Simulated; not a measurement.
# Strain and the gap of InGaP2 (R3m)

InGaP2 (R3m) from a database structure, relaxed with r2SCAN. It is trigonal, R3m (No. 160); a = 4.015 Å, c = 19.755 Å in the conventional setting, 22.98 Å³ an atom. In has 4 P at 2.50–2.55 Å; Ga has 4 P at 2.35–2.43 Å; P has 1 Ga at 2.35 Å and 3 In at 2.50 Å; P has 3 Ga at 2.43 Å and 1 In at 2.55 Å.

The axes x, y and z are those of this cell:
```
CELL_PARAMETERS angstrom
2.00742 1.15899 6.58486
-2.00742 1.15899 6.58486
0.00000 -2.31797 6.58486
ATOMIC_POSITIONS crystal
In 0.50058 0.50058 0.50058
Ga 0.00022 0.00022 0.00022
P 0.11932 0.11932 0.11932
P 0.62988 0.62988 0.62988
```

Unstrained: With PBE the gap is 0.683 eV and direct, at Γ. The r2SCAN gap is direct at Γ: 1.084 eV. The HSE06 gap is direct at Γ: 1.490 eV. Meshes: PBE 8×8×8, r2SCAN 8×8×8, HSE06 6×6×6. Strains are changes of length per length. After each strain the atoms were relaxed again with r2SCAN within the symmetry that the strain leaves, so tilts or polar shifts that break it weren't tested; points keep the names that they have in the unstrained zone. No spin polarisation and no zero-point or thermal motion.

Changes of the least gap in eV (an overlap counts as a negative gap):
```
                  strain  volume change (%)  space group     PBE  r2SCAN  HSE06  energy rise, r2SCAN (meV/atom)
uniaxial -0.42 % along x               -0.4           Cm  +0.005  +0.007      –                             0.2
```

Uniaxial -0.42 % along x, other directions held. r2SCAN: the gap goes from 1.084 to 1.091 eV (+0.007 eV); with r2SCAN the top three valence levels at Γ, grouped 2+1 from the top over 207 meV, become 1+1+1 over 239 meV. Stress change with r2SCAN, compression positive: xx +0.58, yy +0.19, zz +0.18, yz -0.05 GPa.

No spin-orbit coupling is included; it can move band edges with weight on the heavy atoms by tenths of an eV.

The splittings at Γ are without spin-orbit coupling, which regroups them where it is of like size or larger.

Wall time of the runs with 4 atoms in the input: PBE single point (2 runs), 5.4 to 17 s each; r2SCAN single point (2 runs), 13 to 39 s each; HSE06 single point, 3.2 min. They ran on 4 threads of Arm Neoverse N1 or Arm Neoverse V1. Launch command of the longest: `dft run input.yaml --threads 4 --pin off --max-ram 4608MiB --backend cpu --events-out ev --progress --plain --runs-dir out`. Each time covers all that its run computed. The hosts were shared, so the times are rough. The program was a development build.
